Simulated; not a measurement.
# Two inputs for BeH2SeO4

This input was run with an electronic-structure code:

```yaml
crystal:
  lattice:
    - [5.718147, 0.0, 0.0]
    - [0.0, 7.62828, 0.0]
    - [0.0, 0.0, 7.952448]
  atoms:
    - { symbol: Be, position: [0.111062, 0.267881, 0.26627] }
    - { symbol: Be, position: [0.388938, 0.732119, 0.76627] }
    - { symbol: Be, position: [0.611062, 0.232119, 0.73373] }
    - { symbol: Be, position: [0.888938, 0.767881, 0.23373] }
    - { symbol: H, position: [0.145776, 0.90465, 0.943817] }
    - { symbol: H, position: [0.217598, 0.969194, 0.31586] }
    - { symbol: H, position: [0.282402, 0.030806, 0.81586] }
    - { symbol: H, position: [0.354224, 0.09535, 0.443817] }
    - { symbol: H, position: [0.645776, 0.59535, 0.056183] }
    - { symbol: H, position: [0.717598, 0.530806, 0.68414] }
    - { symbol: H, position: [0.782402, 0.469194, 0.18414] }
    - { symbol: H, position: [0.854224, 0.40465, 0.556183] }
    - { symbol: Se, position: [0.212766, 0.412539, 0.922552] }
    - { symbol: Se, position: [0.287234, 0.587461, 0.422552] }
    - { symbol: Se, position: [0.712766, 0.087461, 0.077448] }
    - { symbol: Se, position: [0.787234, 0.912539, 0.577448] }
    - { symbol: O, position: [0.082838, 0.418502, 0.412843] }
    - { symbol: O, position: [0.159212, 0.742489, 0.292325] }
    - { symbol: O, position: [0.21086, 0.668056, 0.617663] }
    - { symbol: O, position: [0.223558, 0.091204, 0.359721] }
    - { symbol: O, position: [0.276442, 0.908796, 0.859721] }
    - { symbol: O, position: [0.28914, 0.331944, 0.117663] }
    - { symbol: O, position: [0.340788, 0.257511, 0.792325] }
    - { symbol: O, position: [0.417162, 0.581498, 0.912843] }
    - { symbol: O, position: [0.582838, 0.081498, 0.587157] }
    - { symbol: O, position: [0.659212, 0.757511, 0.707675] }
    - { symbol: O, position: [0.71086, 0.831944, 0.382337] }
    - { symbol: O, position: [0.723558, 0.408796, 0.640279] }
    - { symbol: O, position: [0.776442, 0.591204, 0.140279] }
    - { symbol: O, position: [0.78914, 0.168056, 0.882337] }
    - { symbol: O, position: [0.840788, 0.242489, 0.207675] }
    - { symbol: O, position: [0.917162, 0.918502, 0.087157] }
kpoints:
  mp_grid: { grid: [4, 3, 3] }
scf:
  occupations: { method: fermi_dirac, width: 0.02 }
  lower_state_search: standard
  n_extra_bands: 8
hamiltonian:
  xc: pbe
  pseudopotentials: { kind: paw }
output:
  forces: true
  stress: true
  populations: true
  efg:
    quadrupole_moments_barn: { Be: 0.05288, H: 0.00285783, O: -0.02558 }
    contact_densities: true
basis:
  ecutwfc: "14.7 Ry"
```

It converged. Of its output the block on the nuclei alone is shown, without the SCF iterations, energies, forces and stress (one atom of each set):

```
--- PAW observables at the nuclei: V_zz in 10²¹ V/m², potentials from the cell's mean, atoms counted from 1 ---
  atom   1  Be V_zz =    +0.142722   η = 0.3545   by run symmetry: allowed   C_q = +0.1825 MHz
            electrostatic potential = -239.609267 V   contact ρ = 238.405579 e/Å³
  atom   5  H  V_zz =    +2.367413   η = 0.2039   by run symmetry: allowed   C_q = +0.1636 MHz
            electrostatic potential = -35.003214 V   contact ρ = 2.584968 e/Å³
  atom   6  H  V_zz =    +2.565869   η = 0.1573   by run symmetry: allowed   C_q = +0.1773 MHz
            electrostatic potential = -35.030650 V   contact ρ = 2.653126 e/Å³
  atom  13  Se V_zz =   -30.991359   η = 0.1526   by run symmetry: allowed
            electrostatic potential = -4693.411936 V   contact ρ = 262922.642066 e/Å³
  atom  17  O  V_zz =   +10.587987   η = 0.3137   by run symmetry: allowed   C_q = -6.5489 MHz
            electrostatic potential = -610.727935 V   contact ρ = 2161.419464 e/Å³
  atom  18  O  V_zz =   +10.688768   η = 0.2524   by run symmetry: allowed   C_q = -6.6112 MHz
            electrostatic potential = -610.826094 V   contact ρ = 2161.295811 e/Å³
  atom  19  O  V_zz =   +10.989485   η = 0.1106   by run symmetry: allowed   C_q = -6.7972 MHz
            electrostatic potential = -610.868933 V   contact ρ = 2161.577806 e/Å³
  atom  20  O  V_zz =   -10.241172   η = 0.5330   by run symmetry: allowed   C_q = +6.3344 MHz
            electrostatic potential = -609.818267 V   contact ρ = 2156.368774 e/Å³
```

(1) Can these gradients be trusted, and how do they compare with a run on standard settings?

Answers

(1) Not as converged values. Against the standard input the change is `scf.lower_state_search`: not typed → standard; `scf.n_extra_bands`: not typed → 8; `basis.ecutwfc`: not typed → 14.7 Ry. A site carries the number of its first atom; V_zz in 10²¹ V/m².

```
site  atom  V_zz standard  η standard  V_zz here  η here
  Be     1          0.096        0.59       0.14    0.35
  H5     5           2.81        0.17       2.37    0.20
  H6     6           3.08        0.15       2.57    0.16
  Se    13          -33.1        0.12      -31.0    0.15
 O17    17          13.63        0.33      10.59    0.31
 O18    18          13.70        0.25      10.69    0.25
 O19    19          14.10        0.11      10.99    0.11
 O20    20         -14.28        0.53     -10.24    0.53
```

The largest change of V_zz is on O20, from -14.28 to -10.24. In per cent, |V_zz| changes by -17 to -16 on H, -6 on Se, -28 to -22 on O (all sites that start above 0.5). At these positions the changed run has forces up to 1.7 eV/Å, so its atoms aren't at their own equilibrium. Its pressure is 4 GPa, against 0 GPa in the reference run. SCF iterations: 8 and 9. New warnings: cutoff below recommended. In the changed run the cutoff of 200 eV lies below the one recommended for these PAW files, so its values aren't converged ones.

On the reference run: The largest force is 0.3 eV/Å, so the atoms aren't at the calculated equilibrium and relaxing them would move these values. The lattice is static: at room temperature water may turn and average the couplings of its hydrogen.

Of two timed runs behind this (inputs of 32 atoms), the shorter took 32 s of wall time and the longer 81 s, on one thread of Arm Neoverse V2. Launch command: `dft run input.yaml --threads 1 --pin off --max-ram 2560MiB --backend cpu --events-out ev --progress --plain --runs-dir out`. The hosts were shared, and the program was a development build.
